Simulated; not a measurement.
**BaAs2Pd2 (I4/mmm): equation of state with a fit in Python**

Where is the equilibrium volume of BaAs2Pd2 (I4/mmm), and how stiff is it? A script is to give an equation of state with a fit; the system is BaAs2Pd2 (I4/mmm).

Program: the Python package of the program. Level of theory: DFT PBEsol, plane waves, PAW. These are calculated values, not measurements.

## Step 1: The structure

It takes space group I4/mmm (No. 139, tetragonal). The conventional cell has a = 4.531 Å, b = 4.531 Å, c = 10.696 Å, α = 90.00°, β = 90.00°, γ = 90.00°. Ba (site symmetry 4/mmm) is surrounded by 10 As at 3.50 to 3.94 Å and 8 Pd at 3.50 Å. Around As (site symmetry 4mm) lie 4 Pd at 2.59 Å and 1 As at 2.82 Å and 4 Ba at 3.50 Å. Pd (site symmetry -4m2) is surrounded by 4 As at 2.59 Å.

The script holds or builds the structure itself.

## Step 2: Script

Input file baas2pd2.py:

```python
import warnings

import dft
import numpy as np

VECTORS = np.array([
    [-2.26551, 2.26551, 5.34806],
    [2.26551, -2.26551, 5.34806],
    [2.26551, 2.26551, -5.34806],
])
SITES = [
    ("Ba", (0.0, 0.0, 0.0)),
    ("As", (0.63193, 0.63193, 0.0)),
    ("As", (0.36807, 0.36807, 0.0)),
    ("Pd", (0.25, 0.75, 0.5)),
    ("Pd", (0.75, 0.25, 0.5)),
]


def crystal_on(cell):
    crystal = dft.Crystal(lattice=dft.Lattice.of(cell))
    for symbol, position in SITES:
        crystal = crystal.atom(symbol, position)
    return crystal

warnings.simplefilter("ignore", dft.DeckWarning)

volumes, energies = [], []
for scale in np.linspace(0.88, 1.12, 7):
    cell = VECTORS * scale ** (1 / 3)
    job = (
        crystal_on(cell).calculation()
        .functional("PBEsol")
        .basis(17 * dft.Ha)
        .occupations("gaussian", width=0.15)
        .kpoints(8, 8, 8)
    )
    summary = job.run(threads=1).report
    volumes.append(abs(np.linalg.det(cell)) / len(SITES))
    energies.append(summary["free_energy_ev"] / len(SITES))
    print(f"V = {volumes[-1]:8.4f} A^3/atom  F = {energies[-1]:.5f} eV/atom")

x = np.array(volumes) ** (-2 / 3)
poly = np.polynomial.Polynomial.fit(x, energies, 3).convert()
roots = poly.deriv().roots()
x0 = min((r.real for r in roots if abs(r.imag) < 1e-9 and poly.deriv(2)(r.real) > 0), key=lambda r: abs(r - x.mean()))
v0 = x0 ** -1.5
b0 = 4 / 9 * poly.deriv(2)(x0) * v0 ** (-7 / 3) * 160.21766
b1 = 4 + 2 / 3 * x0 * poly.deriv(3)(x0) / poly.deriv(2)(x0)
print(f"V0 = {v0:.4f} A^3/atom, B0 = {b0:.1f} GPa, dB/dP = {b1:.2f}")
```

## Step 3: The run

On the command line:

```sh
$ python baas2pd2.py
```

Log:

```text
V =  19.3242 A^3/atom  F = -5861.14949 eV/atom
V =  20.2025 A^3/atom  F = -5861.17604 eV/atom
V =  21.0809 A^3/atom  F = -5861.17691 eV/atom
V =  21.9593 A^3/atom  F = -5861.15780 eV/atom
V =  22.8377 A^3/atom  F = -5861.12317 eV/atom
V =  23.7160 A^3/atom  F = -5861.07646 eV/atom
V =  24.5944 A^3/atom  F = -5861.02040 eV/atom
V0 = 20.6669 A^3/atom, B0 = 96.0 GPa, dB/dP = 4.89
```

It took 100 s on 1 thread of Arm Neoverse V2, shared host; peak memory 0.64 GiB.

## Step 4: The engine's runs

The 7 runs, in the order started:

| run | volume (Å³/atom) | energy from run 3 (meV/atom) | SCF cycles | CPU time (s) |
| --- | --- | --- | --- | --- |
| 1 | 19.324 | 27.42 | 8 | 12 |
| 2 | 20.203 | 0.87 | 7 | 13 |
| 3 | 21.081 | 0.00 | 7 | 13 |
| 4 | 21.959 | 19.11 | 7 | 13 |
| 5 | 22.838 | 53.74 | 7 | 15 |
| 6 | 23.716 | 100.45 | 8 | 15 |
| 7 | 24.594 | 156.51 | 8 | 15 |

Energies are free energies F = E - TS of the smeared occupations. 

## Step 5: Summary of results

| quantity | value |
| --- | --- |
| runs compared | 7 |
| range of energy | 156.51 meV/atom |
| lowest point, volume (Å³/atom) | 21.081 |
| equilibrium volume (fit) | 20.67 Å³/atom |
| bulk modulus (fit) | 96 GPa |

**Reading.** A third-order Birch-Murnaghan fit through the 7 points has its minimum at 20.67 Å³ an atom, 5.9 % below the typed cell, with a bulk modulus of 96 GPa and dB/dP = 4.9. From that minimum the energy rises by 29.8 meV an atom on the compressed side and 158.9 meV on the expanded side. Caveats:
- The run is spin-unpolarised.
- Shape and fractional positions are held along the curve, so the bulk modulus is an upper value where they are free to relax.
- The structure comes from a database of computed cells and needn't be a stable or known phase.
